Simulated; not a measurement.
Al: the effect of functional

The system is Al.

```
Al
1.0
     2.83108    0.00000    0.00000
    -1.41554    2.45179    0.00000
     0.00000    0.00000    4.89908
Al
2
Cartesian
  0.0000 1.6345 1.2248
  1.4155 0.8173 3.6743
```

This isn't the form of Al at room conditions, which is fcc.

The cell isn't the ideal one: volume scaled by 1.02.

Alike in all runs:

- Program: an electronic-structure code
- Task: single point
- Potentials or basis: all-electron LAPW, scalar-relativistic
- Basis error allowed: 0.001 eV/atom
- k mesh: 11 × 11 × 6
- Occupations: fermi-dirac, width 0.05 eV
- Spin: no spin polarisation

```csv
functional,cutoff,pressure (GPa)
LDA,136 eV (chosen from the basis error),-4.3
PBEsol,135 eV (chosen from the basis error),?
r2SCAN,135 eV (chosen from the basis error),-4.1
```

**Question.** What does the run with functional PBEsol give?

**Answer.** Pressure -2.7 GPa.

Timing: 3 timed runs behind this (inputs of 2 atoms) took 3.3 to 4.8 s of wall time each, on one thread of Intel Xeon at 2.7 GHz. The hosts were shared, and the program was a development build.
